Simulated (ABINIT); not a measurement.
Runs of ABINIT 10.8.3 (patched build) on LuSb. It takes space group Fm-3m (No. 225, cubic). The conventional cell has a = 6.079 Å, b = 6.079 Å, c = 6.079 Å, α = 90.00°, β = 90.00°, γ = 90.00°. Around Lu (site symmetry m-3m) lie 6 Sb at 3.04 Å. Sb (site symmetry m-3m) has 6 Lu at 3.04 Å as nearest neighbours. The cell is a database's computed one.

```csv
task,level,potentials or basis,k mesh,cutoff (eV),fine-grid cutoff,gap on the mesh (eV),pressure (GPa)
band structure,rPW86PBE,JTH PAW PBE v2.0,8 × 8 × 8,626,1224.51 eV,none,3.3
band structure,PW91,JTH PAW PBE v2.0,8 × 8 × 8,626,1224.51 eV,none,(a)
single point,PBEsol,JTH PAW PBE v2.0,10 × 10 × 10,626,1224.51 eV,none,-2.9
single point,PBEsol,JTH PAW PBE v2.0,6 × 6 × 6,626,1224.51 eV,none,-2.8
single point,LDA,JTH PAW LDA v2.0,5 × 5 × 5,626,1224.51 eV,none,-5.0
band structure,LDA,JTH PAW LDA v2.0,8 × 8 × 8,626,1224.51 eV,none,-5.0
single point,r2SCAN,JTH PAW PBE v2.0,6 × 6 × 6,762,1360.57 eV,none,-0.1
band structure,WC,JTH PAW PBE v2.0,8 × 8 × 8,626,1224.51 eV,none,(b)
```

Alike in all rows: no spin polarisation; cell as given; smearing fermi-dirac 0.05 eV.

**Question.** Fill in the values left out.

**Answer.** (a) 0.0; (b) -2.6.

Caveats: the PAW data sets were made with another functional, which shifts forces and pressure a little (some runs); spin-orbit coupling is left out, which moves the levels of the heavy elements (some runs).

A k mesh can miss the band edges, and the runs leave out spin-orbit coupling on Lu, Sb.

A gap of «none» marks a metal or a gap under the smearing width.

Runs at the PBE level aren't shown here.

Wall-clock times with 2 atoms in the input: LDA single point, 35 s; PBEsol single point (2 runs), 77 s to 4.2 min each; r2SCAN single point, 4.3 min; WC band structure, 4.8 min; LDA band structure, 4.9 min; PW91 band structure, 5.2 min; rPW86PBE band structure, 6.3 min. They ran on one thread of Arm Neoverse V1. Launch command: `abinit run.abi > log 2>&1`. This isn't a like-for-like benchmark. The hosts were shared with other jobs, which can slow a run.
